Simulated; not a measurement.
# Spin-resolved density of states of GdMg₃ (Fm-3m)

The geometry is a structure as deposited in COD, held fixed and not relaxed.

Settings: PBE, 6×6×6 k mesh, Fermi–Dirac smearing of 0.03 eV. LAPW is all-electron LAPW. Site moments are integrated in spheres about the atoms. DFT+U (Dudarev's form): U = 6.0 eV on Gd f.

The run was typed so:

```yaml
crystal:
  lattice:
    - [0.0, 3.655, 3.655]
    - [3.655, 0.0, 3.655]
    - [3.655, 3.655, 0.0]
  atoms:
    - { symbol: Gd, position: [0.0, 0.0, 0.0], spin: 7.0 }
    - { symbol: Mg, position: [0.5, 0.5, 0.5] }
    - { symbol: Mg, position: [0.25, 0.25, 0.25] }
    - { symbol: Mg, position: [0.75, 0.75, 0.75] }
magnetization:
  spin_polarized: true
kpoints:
  mp_grid: { grid: [6, 6, 6] }
scf:
  occupations: { method: fermi_dirac, width: 0.03 }
hamiltonian:
  xc: pbe
  pseudopotentials: { kind: all_electron, lapw: { basis_error: 0.001 } }
  hubbard: { sites: [{ species: Gd, l: f, u_eff: 6 }] }
output:
  forces: true
  stress: true
  eigenvalues: true
  hubbard: { sites: [{ species: Gd, l: f }] }
  populations: true
  dos: { projected: true, de: 0.1, e_range: [-10, 8] }
```

Command: `dft run input.yaml --threads 2 --pin off --max-ram 6144MiB --backend cpu --events-out ev --progress --plain --runs-dir out`

Task: Give the density of states by spin, smoothed by a Gaussian of 0.15 eV.

Result: 
```json
{"E − E_F (eV)": "-7.00", "majority (states/eV/cell)": "0.00", "minority (states/eV/cell)": "0.00"}
{"E − E_F (eV)": "-6.70", "majority (states/eV/cell)": "0.00", "minority (states/eV/cell)": "0.00"}
{"E − E_F (eV)": "-6.40", "majority (states/eV/cell)": "0.01", "minority (states/eV/cell)": "0.00"}
{"E − E_F (eV)": "-6.10", "majority (states/eV/cell)": "0.10", "minority (states/eV/cell)": "0.05"}
{"E − E_F (eV)": "-5.80", "majority (states/eV/cell)": "0.18", "minority (states/eV/cell)": "0.15"}
{"E − E_F (eV)": "-5.50", "majority (states/eV/cell)": "0.25", "minority (states/eV/cell)": "0.22"}
{"E − E_F (eV)": "-5.20", "majority (states/eV/cell)": "0.31", "minority (states/eV/cell)": "0.28"}
{"E − E_F (eV)": "-4.90", "majority (states/eV/cell)": "0.37", "minority (states/eV/cell)": "0.34"}
{"E − E_F (eV)": "-4.60", "majority (states/eV/cell)": "0.49", "minority (states/eV/cell)": "0.42"}
{"E − E_F (eV)": "-4.30", "majority (states/eV/cell)": "0.57", "minority (states/eV/cell)": "0.57"}
{"E − E_F (eV)": "-4.00", "majority (states/eV/cell)": "0.55", "minority (states/eV/cell)": "0.58"}
{"E − E_F (eV)": "-3.70", "majority (states/eV/cell)": "0.51", "minority (states/eV/cell)": "0.54"}
{"E − E_F (eV)": "-3.40", "majority (states/eV/cell)": "0.64", "minority (states/eV/cell)": "0.47"}
{"E − E_F (eV)": "-3.10", "majority (states/eV/cell)": "0.82", "minority (states/eV/cell)": "0.72"}
{"E − E_F (eV)": "-2.80", "majority (states/eV/cell)": "0.83", "minority (states/eV/cell)": "0.82"}
{"E − E_F (eV)": "-2.50", "majority (states/eV/cell)": "1.11", "minority (states/eV/cell)": "0.86"}
{"E − E_F (eV)": "-2.20", "majority (states/eV/cell)": "0.97", "minority (states/eV/cell)": "1.12"}
{"E − E_F (eV)": "-1.90", "majority (states/eV/cell)": "0.78", "minority (states/eV/cell)": "0.82"}
{"E − E_F (eV)": "-1.60", "majority (states/eV/cell)": "0.88", "minority (states/eV/cell)": "0.74"}
{"E − E_F (eV)": "-1.30", "majority (states/eV/cell)": "1.06", "minority (states/eV/cell)": "0.85"}
{"E − E_F (eV)": "-1.00", "majority (states/eV/cell)": "1.79", "minority (states/eV/cell)": "1.07"}
{"E − E_F (eV)": "-0.70", "majority (states/eV/cell)": "1.37", "minority (states/eV/cell)": "1.75"}
{"E − E_F (eV)": "-0.40", "majority (states/eV/cell)": "0.99", "minority (states/eV/cell)": "1.25"}
{"E − E_F (eV)": "-0.10", "majority (states/eV/cell)": "1.24", "minority (states/eV/cell)": "0.82"}
{"E − E_F (eV)": "0.20", "majority (states/eV/cell)": "0.81", "minority (states/eV/cell)": "1.02"}
{"E − E_F (eV)": "0.50", "majority (states/eV/cell)": "1.22", "minority (states/eV/cell)": "0.87"}
{"E − E_F (eV)": "0.80", "majority (states/eV/cell)": "1.91", "minority (states/eV/cell)": "0.59"}
{"E − E_F (eV)": "1.10", "majority (states/eV/cell)": "1.62", "minority (states/eV/cell)": "1.56"}
{"E − E_F (eV)": "1.40", "majority (states/eV/cell)": "1.99", "minority (states/eV/cell)": "1.51"}
{"E − E_F (eV)": "1.70", "majority (states/eV/cell)": "1.75", "minority (states/eV/cell)": "1.23"}
{"E − E_F (eV)": "2.00", "majority (states/eV/cell)": "1.62", "minority (states/eV/cell)": "2.31"}
{"E − E_F (eV)": "2.30", "majority (states/eV/cell)": "1.68", "minority (states/eV/cell)": "3.30"}
{"E − E_F (eV)": "2.60", "majority (states/eV/cell)": "1.44", "minority (states/eV/cell)": "9.92"}
```
Site moments (μB): Gd1 7.28, Mg2 -0.03, Mg3 0.01, Mg4 0.01. Cell moment 7.30 μB.

Löwdin populations of d and f shells (filled inner shells left out):

| shell | up | down |
| --- | --- | --- |
| Gd1 5d | 1.86 | 1.51 |
| Gd1 4f | 7.00 | 0.01 |

Further occupied bands lie below the window, the nearest with its top at -8.5 eV.

Spin–orbit coupling is left out although heavy atoms are present. With open f shells a run can end in a state that isn't the lowest. These are results for the start and cell typed. The real compound can order otherwise, in a larger cell, or not at all, since semilocal functionals at zero temperature often overstate magnetism.

Time and hardware: the run behind this (4 atoms in its input) needed 5 s of wall time on 2 threads of AMD EPYC 9R45 (Zen 5), with a peak memory of 0.49 GiB. The host was shared, and the program was a development build.
